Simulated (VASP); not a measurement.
# Si3N4 (P31c) in VASP: further runs

The runs below take Si3N4 through electric field gradients, with PBE.

Program: VASP 6.6.1. These are calculated values, not measurements. Logs are shortened: lines on timing, memory, paths and dates and some standing lists are left out, and cuts for length are marked.

## 1. Starting point

The structure is trigonal, space group P31c (No. 159). The conventional cell has a = 7.765 Å, b = 7.765 Å, c = 5.628 Å, α = 90.00°, β = 90.00°, γ = 120.00°. Si (site symmetry 1) has 4 N at 1.64 to 1.82 Å as nearest neighbours. Around Si (site symmetry 1) lie 4 N at 1.71 to 1.93 Å. N (site symmetry 3) has 3 Si at 1.72 Å as nearest neighbours. N (site symmetry 3) has 3 Si at 1.74 Å as nearest neighbours. N (site symmetry 1) has 3 Si at 1.64 to 1.82 Å as nearest neighbours. N (site symmetry 1) has 3 Si at 1.71 to 1.93 Å as nearest neighbours.

Measurements of this composition are mostly on another form, of space group No. 176.

## 2. Electric field gradients, PBE

INCAR reads:

```
SYSTEM = Si3N4
ALGO = Fast ; EDIFF = 1E-8
ENCUT = 520 ; GGA = PE
ISIF = 2 ; ISMEAR = -1
LASPH = .TRUE. ; LCHARG = .FALSE.
LEFG = .TRUE. ; LREAL = Auto
LWAVE = .FALSE. ; NBANDS = 84
NELM = 100 ; PREC = Accurate
SIGMA = 0.02
```

KPOINTS reads:

```
k-points
0
G
  4 4 5
  0 0 0
```

POSCAR reads:

```
Si3N4
1.0
    7.7650000000      0.0000000000      0.0000000000
   -3.8825000000      6.7246872604      0.0000000000
    0.0000000000      0.0000000000      5.6275000000
Si N
12 16
Direct
    0.5106000000      0.0815000000      0.1904000000
    0.9185000000      0.4291000000      0.1904000000
    0.5709000000      0.4894000000      0.1904000000
    0.0815000000      0.5106000000      0.6904000000
    0.4291000000      0.9185000000      0.6904000000
    0.4894000000      0.5709000000      0.6904000000
    0.1658000000      0.2520000000      0.9832000000
    0.7480000000      0.9138000000      0.9832000000
    0.0862000000      0.8342000000      0.9832000000
    0.2520000000      0.1658000000      0.4832000000
    0.9138000000      0.7480000000      0.4832000000
    0.8342000000      0.0862000000      0.4832000000
    0.0000000000      0.0000000000      0.9710000000
    0.0000000000      0.0000000000      0.4710000000
    0.3333333333      0.6666666667      0.6340000000
    0.6666666667      0.3333333333      0.1340000000
    0.3488000000      0.9617000000      0.9780000000
    0.0383000000      0.3871000000      0.9780000000
    0.6129000000      0.6512000000      0.9780000000
    0.9617000000      0.3488000000      0.4780000000
    0.3871000000      0.0383000000      0.4780000000
    0.6512000000      0.6129000000      0.4780000000
    0.3092000000      0.3546000000      0.2300000000
    0.6454000000      0.9546000000      0.2300000000
    0.0454000000      0.6908000000      0.2300000000
    0.3546000000      0.3092000000      0.7300000000
    0.9546000000      0.6454000000      0.7300000000
    0.6908000000      0.0454000000      0.7300000000
```

Potentials or basis: VASP PAW PBE potentials, release 64 (Si, N).

Command:

```sh
> cat potpaw_PBE.64/Si/POTCAR potpaw_PBE.64/N/POTCAR > POTCAR
> mpirun -np 1 vasp_std > vasp.out
```

OUTCAR:

```text
SYSTEM = Si3N4
   EDIFF = 1E-8
   ENCUT = 520
   GGA = PE
   ISIF = 2
   ISMEAR = -1
   LASPH = .TRUE.
   LREAL = Auto
   NELM = 100
   PREC = Accurate

 ion  position               nearest neighbor table
   1  0.511  0.081  0.190-  17 1.64  16 1.74  24 1.77  21 1.82  10 2.91   2 2.96   3 2.96   8 2.98
                            12 2.99   5 3.02   5 3.02   9 3.09
   2  0.919  0.429  0.190-  18 1.64  16 1.74  25 1.77  20 1.82  12 2.91   3 2.96   1 2.96   9 2.98
                            11 2.99   4 3.02   4 3.02   7 3.09
   3  0.571  0.489  0.190-  19 1.64  16 1.74  23 1.77  22 1.82  11 2.91   2 2.96   1 2.96   7 2.98
                            10 2.99   6 3.02   6 3.02   8 3.09
   4  0.081  0.511  0.690-  20 1.64  15 1.74  27 1.77  18 1.82   7 2.91   6 2.96   5 2.96  11 2.98
                             9 2.99   2 3.02   2 3.02  12 3.09
   5  0.429  0.919  0.690-  21 1.64  15 1.74  28 1.77  17 1.82   9 2.91   6 2.96   4 2.96  12 2.98
                             8 2.99   1 3.02   1 3.02  10 3.09
   6  0.489  0.571  0.690-  22 1.64  15 1.74  26 1.77  19 1.82   8 2.91   4 2.96   5 2.96  10 2.98
                             7 2.99   3 3.02   3 3.02  11 3.09
   7  0.166  0.252  0.983-  23 1.71  13 1.72  18 1.77  26 1.93   4 2.91   3 2.98   8 2.98   9 2.98
                             6 2.99  10 3.04  10 3.04   2 3.09
   8  0.748  0.914  0.983-  24 1.71  13 1.72  19 1.77  28 1.93   6 2.91   1 2.98   9 2.98   7 2.98
                             5 2.99  12 3.04  12 3.04   3 3.09
   9  0.086  0.834  0.983-  25 1.71  13 1.72  17 1.77  27 1.93   5 2.91   2 2.98   8 2.98   7 2.98
[... 9 lines left out ...]
  15  0.333  0.667  0.634-   5 1.74   4 1.74   6 1.74
  16  0.667  0.333  0.134-   2 1.74   1 1.74   3 1.74
  17  0.349  0.962  0.978-   1 1.64   9 1.77   5 1.82
  18  0.038  0.387  0.978-   2 1.64   7 1.77   4 1.82
[... 8 lines left out ...]
  27  0.955  0.645  0.730-  11 1.71   4 1.77   9 1.93
  28  0.691  0.045  0.730-  12 1.71   5 1.77   8 1.93

  LATTYP: Found a hexagonal cell.
 ALAT       =     7.7650000000
 C/A-ratio  =     0.7247263361

  Lattice vectors:

 A1 = (   7.7650000000,   0.0000000000,   0.0000000000)
 A2 = (  -3.8825000000,   6.7246872604,   0.0000000000)
 A3 = (   0.0000000000,   0.0000000000,   5.6275000000)

Analysis of symmetry for initial positions (statically):
=====================================================================
 Subroutine PRICEL returns:
 Original cell was already a primitive cell.

 Routine SETGRP: Setting up the symmetry group for a
 hexagonal supercell.

 Subroutine GETGRP returns: Found  6 space group operations
 (whereof  3 operations were pure point group operations)
 out of a pool of 24 trial point group operations.

The static configuration has the point symmetry C_3 .
 The point group associated with its full space group is C_3v.

Analysis of symmetry for dynamics (positions and initial velocities):
=====================================================================
 Subroutine PRICEL returns:
 Original cell was already a primitive cell.

 Routine SETGRP: Setting up the symmetry group for a
 hexagonal supercell.

 Subroutine GETGRP returns: Found  6 space group operations
 (whereof  3 operations were pure point group operations)
 out of a pool of 24 trial point group operations.

The dynamic configuration has the point symmetry C_3 .
 The point group associated with its full space group is C_3v.

 Subroutine INISYM returns: Found  6 space group operations
 (whereof  3 operations are pure point group operations),
 and found     1 'primitive' translations

----------------------------------------------------------------------------------------

                                     Primitive cell

  volume of cell :     293.8523

  direct lattice vectors                    reciprocal lattice vectors
     7.765000000  0.000000000  0.000000000     0.128783001  0.074352900  0.000000000
    -3.882500000  6.724687260  0.000000000     0.000000000  0.148705800  0.000000000
     0.000000000  0.000000000  5.627500000     0.000000000  0.000000000  0.177698801

  length of vectors
     7.765000000  7.765000000  5.627500000     0.148705800  0.148705800  0.177698801
[... 132 lines left out ...]
   PSTRESS=    0.0 pullay stress
   NELECT =     128.0000    total number of electrons
   NUPDOWN=      -1.0000    fix difference up-down
   EMIN   =  10.00;   EMAX   =-10.00  energy-range for DOS
   EFERMI =   0.00;   METHOD = LEGACY
   ISMEAR =    -1;   SIGMA  =   0.02  broadening in eV -4-tet -1-fermi 0-gaus
   EFERMI_NEDOS =   21; number of points for ismear=-14 and -15
   IALGO  =     68    algorithm
   IMIX   =      4    mixing-type and parameters
     AMIX     =   0.40;   BMIX     =  1.00
     AMIX_MAG =   1.60;   BMIX_MAG =  1.00
  volume/ion in A,a.u.               =      10.49        70.82
  Fermi-wavevector in a.u.,A,eV,Ry     =   1.240991  2.345132 20.953754  1.540058
  Thomas-Fermi vector in A             =   2.375408
   LORBIT       =      0    0 simple, 1 ext, 2 COOP (PROOUT), +10 PAW based schemes
   GGA     = PE    functional components
   LHFCALC =     F    Hartree Fock is set to
   AEXX    =    0.0000 exact exchange contribution
   IVDW    =     0    specifies the selected vdW correction
   LEPSILON=     F    determine dielectric tensor
   LRPA    =     F    only Hartree local field effects (RPA)
 non-spin polarized calculation
 RMM-DIIS sequential band-by-band and
  energy-cutoff  :      520.00
  volume of cell :      293.85
 maximum number of plane-waves:      7947
 NGX is ok and might be reduce to    60
   NGX = 29   NGY = 29   NGZ = 21

 number of electron     128.0000003 magnetization

 Free energy of the ion-electron system (eV)
  ---------------------------------------------------
  ext. energy  EPLUGINS =         0.00000000
  ---------------------------------------------------
  free energy    TOTEN  =      -223.50313299 eV

  energy without entropy =     -223.50313299  energy(sigma->0) =     -223.50313299

 E-fermi :   6.7025     XC(G=0): -10.8411

 val. band max:        6.2763300738   @ k =   0.0000   0.0000   0.0000
 cond. band min:      10.4472281927   @ k =   0.0000   0.0000   0.0000
 fundamental gap:      4.1708981190
 Fermi energy:         6.7025446009

 k-point     1 :       0.0000    0.0000    0.0000
  band No.  band energies     occupation
      1     -11.4871      2.00000
      2      -9.8675      2.00000
      3      -9.7909      2.00000
      4      -9.7909      2.00000
      5      -9.5262      2.00000
      6      -9.3106      2.00000
[... 1095 lines left out ...]
     75      12.8584      0.00000
     76      12.9104      0.00000
 [bands above 76 left out]

------------------------ aborting loop because EDIFF is reached ----------------------------------------

  FORCE on cell =-STRESS in cart. coord.  units (eV):
  Direction    XX          YY          ZZ          XY          YZ          ZX
  --------------------------------------------------------------------------------------
  -------------------------------------------------------------------------------------
  Total        1.1737901      1.1737901      6.4371138      0.0000000     -0.0000000      0.0000000
  in kB        6.3998820      6.3998820     35.0972197      0.0000000     -0.0000000      0.0000000
  external PRESSURE =      15.9656613 kB  Pullay stress =       0.0000000 kB

 VOLUME and BASIS-vectors are now :
 -----------------------------------------------------------------------------
  energy-cutoff  :      520.00
  volume of cell :      293.85
      direct lattice vectors                 reciprocal lattice vectors
     7.765000000  0.000000000  0.000000000     0.128783001  0.074352900  0.000000000
    -3.882500000  6.724687260  0.000000000     0.000000000  0.148705800  0.000000000
     0.000000000  0.000000000  5.627500000     0.000000000  0.000000000  0.177698801

 POSITION                                       TOTAL-FORCE (eV/Angst)
 -----------------------------------------------------------------------------------
      3.64839      0.54806      1.07148         1.178360     -0.610023      2.176057
      5.46617      2.88556      1.07148        -0.060884      1.325501      2.176057
      2.53294      3.29106      1.07148        -1.117475     -0.715478      2.176057
     -1.34956      3.43363      3.88523        -1.117475      0.715478      2.176057
     -0.23411      6.17663      3.88523         1.178360      0.610023      2.176057
      1.58367      3.83912      3.88523        -0.060884     -1.325501      2.176057
[... 20 lines left out ...]
      4.90670      4.34011      4.10807         2.524663      2.848021      2.094313
      5.18780      0.30530      4.10807         1.204127     -3.610433      2.094313
 -----------------------------------------------------------------------------------
    total drift:                               -0.000002     -0.000004      0.010895

  FREE ENERGIE OF THE ION-ELECTRON SYSTEM (eV)
  ---------------------------------------------------
  free  energy   TOTEN  =      -223.5031329901 eV

  energy  without entropy=     -223.5031329901  energy(sigma->0) =     -223.50313299

 Electric field gradients (V/A^2)
---------------------------------------------------------------------
 ion       V_xx      V_yy      V_zz      V_xy      V_xz      V_yz
---------------------------------------------------------------------
   1      13.559   -16.773     3.214   -12.301   -25.139   -13.873
   2     -19.843    16.629     3.214    -6.984    24.584   -14.835
   3       1.463    -4.676     3.213    19.285     0.555    28.708
   4       1.463    -4.676     3.214   -19.285     0.555   -28.708
   5      13.559   -16.773     3.214    12.301   -25.139    13.873
   6     -19.842    16.629     3.213     6.984    24.584    14.835
[... 20 lines left out ...]
  27      -9.695     5.118     4.577   -10.468    15.971    19.678
  28      10.481   -15.057     4.577    -1.181     9.056   -23.671
---------------------------------------------------------------------

 Electric field gradients after diagonalization (V/A^2)
 (convention: |V_zz| > |V_xx| > |V_yy|)
----------------------------------------------------------------------
 ion       V_xx      V_yy      V_zz     asymmetry (V_yy - V_xx)/ V_zz
----------------------------------------------------------------------
   1      34.066     1.491   -35.557       0.916
   2      34.066     1.491   -35.557       0.916
   3      34.066     1.491   -35.557       0.916
   4      34.066     1.491   -35.557       0.916
   5      34.066     1.491   -35.557       0.916
   6      34.066     1.491   -35.557       0.916
[... 20 lines left out ...]
  27      25.072     6.199   -31.271       0.604
  28      25.073     6.198   -31.271       0.604
----------------------------------------------------------------------

           NMR quadrupolar parameters

 Cq : quadrupolar parameter    Cq=e*Q*V_zz/h
 eta: asymmetry parameters     (V_yy - V_xx)/ V_zz
 Q  : nuclear electric quadrupole moment in mb (millibarn)
----------------------------------------------------------------------
 ion       Cq(MHz)       eta       Q (mb)
----------------------------------------------------------------------
   1      -0.086       0.916       1.000
   2      -0.086       0.916       1.000
   3      -0.086       0.916       1.000
   4      -0.086       0.916       1.000
   5      -0.086       0.916       1.000
   6      -0.086       0.916       1.000
[... 20 lines left out ...]
  27      -0.076       0.604       1.000
  28      -0.076       0.604       1.000
----------------------------------------------------------------------
```

It took 6.7 min on 1 thread of Intel Xeon 6975P-C (Granite Rapids), shared host; peak memory 0.5 GiB.

Results:

| Quantity | Value |
| --- | --- |
| Free energy | -223.5031 eV |
| Pressure | 1.6 GPa |
| Largest force | 4.398 eV/Å |
| Band gap on the k mesh | 4.17 eV, direct |

Forces in eV/Å, atoms in the order of the input:
```
Si   1.178 -0.610  2.176
Si  -0.061  1.326  2.176
Si  -1.117 -0.715  2.176
Si  -1.117  0.715  2.176
Si   1.178  0.610  2.176
Si  -0.061 -1.326  2.176
Si   0.785  1.557 -1.045
Si  -1.741 -0.099 -1.045
Si   0.956 -1.458 -1.045
Si   0.956  1.458 -1.045
Si   0.785 -1.557 -1.045
Si  -1.741  0.099 -1.045
N    0.000  0.000  0.353
N    0.000  0.000  0.353
N    0.000  0.000  0.897
N    0.000  0.000  0.897
N   -1.812 -1.670 -3.642
N    2.352 -0.734 -3.642
N   -0.540  2.404 -3.642
N   -0.540 -2.404 -3.642
N   -1.812  1.670 -3.642
N    2.352  0.734 -3.642
N    2.525 -2.848  2.094
N    1.204  3.610  2.094
N   -3.729 -0.762  2.094
N   -3.729  0.762  2.094
N    2.525  2.848  2.094
N    1.204 -3.610  2.094
```

Stress tensor (GPa, compression positive):
```
0.64 0.00 0.00
0.00 0.64 0.00
0.00 0.00 3.51
```

Electric field gradients, principal values (V/Å²):
| atom | Vxx | Vyy | Vzz |
| --- | --- | --- | --- |
| 1 Si | 1.491 | 34.066 | -35.557 |
| 2 Si | 1.491 | 34.066 | -35.557 |
| 3 Si | 1.491 | 34.066 | -35.557 |
| 4 Si | 1.491 | 34.066 | -35.557 |
| 5 Si | 1.491 | 34.066 | -35.557 |
| 6 Si | 1.491 | 34.066 | -35.557 |
| 7 Si | 1.956 | 33.912 | -35.869 |
| 8 Si | 1.956 | 33.912 | -35.869 |
| 9 Si | 1.956 | 33.912 | -35.869 |
| 10 Si | 1.956 | 33.912 | -35.869 |
| 11 Si | 1.956 | 33.912 | -35.869 |
| 12 Si | 1.956 | 33.912 | -35.869 |
| 13 N | 23.601 | 23.602 | -47.203 |
| 14 N | 23.601 | 23.602 | -47.203 |
| 15 N | 21.114 | 21.116 | -42.230 |
| 16 N | 21.114 | 21.116 | -42.230 |
| 17 N | 21.735 | 31.056 | -52.791 |
| 18 N | 21.735 | 31.056 | -52.791 |
| 19 N | 21.734 | 31.056 | -52.790 |
| 20 N | 21.735 | 31.056 | -52.791 |
| 21 N | 21.735 | 31.056 | -52.791 |
| 22 N | 21.734 | 31.056 | -52.790 |
| 23 N | 6.198 | 25.073 | -31.271 |
| 24 N | 6.199 | 25.072 | -31.271 |
| 25 N | 6.198 | 25.073 | -31.271 |
| 26 N | 6.198 | 25.073 | -31.271 |
| 27 N | 6.199 | 25.072 | -31.271 |
| 28 N | 6.198 | 25.073 | -31.271 |

Caveat: an odd mesh through Γ misses points on the zone boundary, where band edges often lie; forces of over 1 eV/Å show positions far from the minimum, so gaps and moduli don't describe the material at rest.

(Part 1 of 2 ends here.)
